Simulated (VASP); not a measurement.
# Settings for InP: core-level shifts with a core hole

InP, slab, 48 atoms in the cell. PBEsol, core levels, final state with a core hole; PAW potentials In_d, P (PBE set). VASP 6.6.1.

Wanted: shift against the first site within 0.03 eV.

Element with the hole: In; Shell: 3d; Electrons taken from the shell: 1; Excited electron: removed.

The series start from Cell repeated: 2 × 1 × 1; k-point spacing (1/Å): 0.45; ENCUT (eV): 300; EDIFF (eV): 1e-5; PREC: Accurate; ALGO: Normal. Each series keeps the choices made before it, and each single choice may use up half of a tolerance. Times cover all steps of a run.

## Cell repeated

| Cell repeated | Shift against the first site, largest deviation (eV) |
|---|---|
| 1 × 1 × 1 | 0.039 |
| 2 × 1 × 1 | 0.021 |
| 2 × 2 × 1 | 0.004 |
| 3 × 2 × 1 (reference) | 0.000 |

Chosen: 2 × 2 × 1, the loosest value from which every tighter one stays within half of the tolerance.

## k-point spacing (1/Å)

| k-point spacing (1/Å) | Shift against the first site, largest deviation (eV) |
|---|---|
| 0.6 | 0.011 |
| 0.45 | 0.009 |
| 0.35 | 0.002 |
| 0.27 | 0.002 |
| 0.2 (reference) | 0.000 |

Chosen: 0.6.

Also changed on the way: bands in all (NBANDS): 248.

A joint check of all choices isn't shown.

## The input

INCAR:
```
SYSTEM = InP
GGA      = PS             ! functional
PREC     = Accurate       ! precision mode
ENCUT    = 300            ! plane-wave cutoff, eV
EDIFF    = 1E-5           ! SCF threshold, eV
LREAL    = Auto         
LASPH    = .TRUE.         ! aspherical terms in the spheres
ALGO     = Normal         ! electronic algorithm
NELM     = 120            ! most SCF steps
LWAVE    = .FALSE.        ! write WAVECAR
LCHARG   = .FALSE.        ! write CHGCAR
ISMEAR   = 0              ! smearing method
SIGMA    = 0.05           ! smearing width, eV
ICORELEVEL= 2            
CLNT     = 1            
CLN      = 3            
CLL      = 2            
CLZ      = 1            
NBANDS   = 248            ! bands
NELECT   = 432.0         
```

KPOINTS:
```
Automatic mesh
0
Gamma
  2 1 1
  0 0 0
```

POSCAR.step1:
```
InP
1.0
    8.2887056891      0.0000000000      0.0000000000
    0.0000000000     11.7220000000      0.0000000000
    0.0000000000      0.0000000000     25.3608821113
In In P
1 23 24
Direct
    0.2500000000      0.2500000000      0.4591462077
    0.2500000000      0.2500000000      0.2957310383
    0.2500000000      0.7500000000      0.2957310383
    0.7500000000      0.2500000000      0.2957310383
    0.7500000000      0.7500000000      0.2957310383
    0.0000000000      0.0000000000      0.3774386230
    0.0000000000      0.5000000000      0.3774386230
    0.5000000000      0.0000000000      0.3774386230
    0.5000000000      0.5000000000      0.3774386230
    0.2500000000      0.7500000000      0.4591462077
    0.7500000000      0.2500000000      0.4591462077
    0.7500000000      0.7500000000      0.4591462077
    0.0000000000      0.0000000000      0.5408537923
    0.0000000000      0.5000000000      0.5408537923
    0.5000000000      0.0000000000      0.5408537923
    0.5000000000      0.5000000000      0.5408537923
    0.2500000000      0.2500000000      0.6225613770
    0.2500000000      0.7500000000      0.6225613770
    0.7500000000      0.2500000000      0.6225613770
    0.7500000000      0.7500000000      0.6225613770
    0.0000000000      0.0000000000      0.7042689617
    0.0000000000      0.5000000000      0.7042689617
    0.5000000000      0.0000000000      0.7042689617
    0.5000000000      0.5000000000      0.7042689617
    0.0000000000      0.1250000000      0.2957310383
    0.0000000000      0.6250000000      0.2957310383
    0.5000000000      0.1250000000      0.2957310383
    0.5000000000      0.6250000000      0.2957310383
    0.2500000000      0.3750000000      0.3774386230
    0.2500000000      0.8750000000      0.3774386230
    0.7500000000      0.3750000000      0.3774386230
    0.7500000000      0.8750000000      0.3774386230
    0.0000000000      0.1250000000      0.4591462077
    0.0000000000      0.6250000000      0.4591462077
    0.5000000000      0.1250000000      0.4591462077
    0.5000000000      0.6250000000      0.4591462077
    0.2500000000      0.3750000000      0.5408537923
    0.2500000000      0.8750000000      0.5408537923
    0.7500000000      0.3750000000      0.5408537923
    0.7500000000      0.8750000000      0.5408537923
    0.0000000000      0.1250000000      0.6225613770
    0.0000000000      0.6250000000      0.6225613770
    0.5000000000      0.1250000000      0.6225613770
    0.5000000000      0.6250000000      0.6225613770
    0.2500000000      0.3750000000      0.7042689617
    0.2500000000      0.8750000000      0.7042689617
    0.7500000000      0.3750000000      0.7042689617
    0.7500000000      0.8750000000      0.7042689617
```

POSCAR.step2:
```
InP
1.0
    8.2887056891      0.0000000000      0.0000000000
    0.0000000000     11.7220000000      0.0000000000
    0.0000000000      0.0000000000     25.3608821113
In In P
1 23 24
Direct
    0.0000000000      0.0000000000      0.3774386230
    0.2500000000      0.2500000000      0.2957310383
    0.2500000000      0.7500000000      0.2957310383
    0.7500000000      0.2500000000      0.2957310383
    0.7500000000      0.7500000000      0.2957310383
    0.0000000000      0.5000000000      0.3774386230
    0.5000000000      0.0000000000      0.3774386230
    0.5000000000      0.5000000000      0.3774386230
    0.2500000000      0.2500000000      0.4591462077
    0.2500000000      0.7500000000      0.4591462077
    0.7500000000      0.2500000000      0.4591462077
    0.7500000000      0.7500000000      0.4591462077
    0.0000000000      0.0000000000      0.5408537923
    0.0000000000      0.5000000000      0.5408537923
    0.5000000000      0.0000000000      0.5408537923
    0.5000000000      0.5000000000      0.5408537923
    0.2500000000      0.2500000000      0.6225613770
    0.2500000000      0.7500000000      0.6225613770
    0.7500000000      0.2500000000      0.6225613770
    0.7500000000      0.7500000000      0.6225613770
    0.0000000000      0.0000000000      0.7042689617
    0.0000000000      0.5000000000      0.7042689617
    0.5000000000      0.0000000000      0.7042689617
    0.5000000000      0.5000000000      0.7042689617
    0.0000000000      0.1250000000      0.2957310383
    0.0000000000      0.6250000000      0.2957310383
    0.5000000000      0.1250000000      0.2957310383
    0.5000000000      0.6250000000      0.2957310383
    0.2500000000      0.3750000000      0.3774386230
    0.2500000000      0.8750000000      0.3774386230
    0.7500000000      0.3750000000      0.3774386230
    0.7500000000      0.8750000000      0.3774386230
    0.0000000000      0.1250000000      0.4591462077
    0.0000000000      0.6250000000      0.4591462077
    0.5000000000      0.1250000000      0.4591462077
    0.5000000000      0.6250000000      0.4591462077
    0.2500000000      0.3750000000      0.5408537923
    0.2500000000      0.8750000000      0.5408537923
    0.7500000000      0.3750000000      0.5408537923
    0.7500000000      0.8750000000      0.5408537923
    0.0000000000      0.1250000000      0.6225613770
    0.0000000000      0.6250000000      0.6225613770
    0.5000000000      0.1250000000      0.6225613770
    0.5000000000      0.6250000000      0.6225613770
    0.2500000000      0.3750000000      0.7042689617
    0.2500000000      0.8750000000      0.7042689617
    0.7500000000      0.3750000000      0.7042689617
    0.7500000000      0.8750000000      0.7042689617
```

POSCAR.step3:
```
InP
1.0
    8.2887056891      0.0000000000      0.0000000000
    0.0000000000     11.7220000000      0.0000000000
    0.0000000000      0.0000000000     25.3608821113
In In P
1 23 24
Direct
    0.2500000000      0.2500000000      0.2957310383
    0.2500000000      0.7500000000      0.2957310383
    0.7500000000      0.2500000000      0.2957310383
    0.7500000000      0.7500000000      0.2957310383
    0.0000000000      0.0000000000      0.3774386230
    0.0000000000      0.5000000000      0.3774386230
    0.5000000000      0.0000000000      0.3774386230
    0.5000000000      0.5000000000      0.3774386230
    0.2500000000      0.2500000000      0.4591462077
    0.2500000000      0.7500000000      0.4591462077
    0.7500000000      0.2500000000      0.4591462077
    0.7500000000      0.7500000000      0.4591462077
    0.0000000000      0.0000000000      0.5408537923
    0.0000000000      0.5000000000      0.5408537923
    0.5000000000      0.0000000000      0.5408537923
    0.5000000000      0.5000000000      0.5408537923
    0.2500000000      0.2500000000      0.6225613770
    0.2500000000      0.7500000000      0.6225613770
    0.7500000000      0.2500000000      0.6225613770
    0.7500000000      0.7500000000      0.6225613770
    0.0000000000      0.0000000000      0.7042689617
    0.0000000000      0.5000000000      0.7042689617
    0.5000000000      0.0000000000      0.7042689617
    0.5000000000      0.5000000000      0.7042689617
    0.0000000000      0.1250000000      0.2957310383
    0.0000000000      0.6250000000      0.2957310383
    0.5000000000      0.1250000000      0.2957310383
    0.5000000000      0.6250000000      0.2957310383
    0.2500000000      0.3750000000      0.3774386230
    0.2500000000      0.8750000000      0.3774386230
    0.7500000000      0.3750000000      0.3774386230
    0.7500000000      0.8750000000      0.3774386230
    0.0000000000      0.1250000000      0.4591462077
    0.0000000000      0.6250000000      0.4591462077
    0.5000000000      0.1250000000      0.4591462077
    0.5000000000      0.6250000000      0.4591462077
    0.2500000000      0.3750000000      0.5408537923
    0.2500000000      0.8750000000      0.5408537923
    0.7500000000      0.3750000000      0.5408537923
    0.7500000000      0.8750000000      0.5408537923
    0.0000000000      0.1250000000      0.6225613770
    0.0000000000      0.6250000000      0.6225613770
    0.5000000000      0.1250000000      0.6225613770
    0.5000000000      0.6250000000      0.6225613770
    0.2500000000      0.3750000000      0.7042689617
    0.2500000000      0.8750000000      0.7042689617
    0.7500000000      0.3750000000      0.7042689617
    0.7500000000      0.8750000000      0.7042689617
```

Commands (each step's output is kept before the next begins):
```
cat potpaw_PBE.64/In_d/POTCAR potpaw_PBE.64/In_d/POTCAR potpaw_PBE.64/P/POTCAR > POTCAR
cp POSCAR.step1 POSCAR
mpirun -np 4 vasp_std > vasp.out
rm WAVECAR CHG
cp POSCAR.step2 POSCAR
mpirun -np 4 vasp_std > vasp.out
rm WAVECAR CHG
cp POSCAR.step3 POSCAR
mpirun -np 4 vasp_std > vasp.out
```

The chosen input took VASP 6.6.1 592 s on 4 cores (Intel Xeon 6975P-C (Granite Rapids)), a shared host.
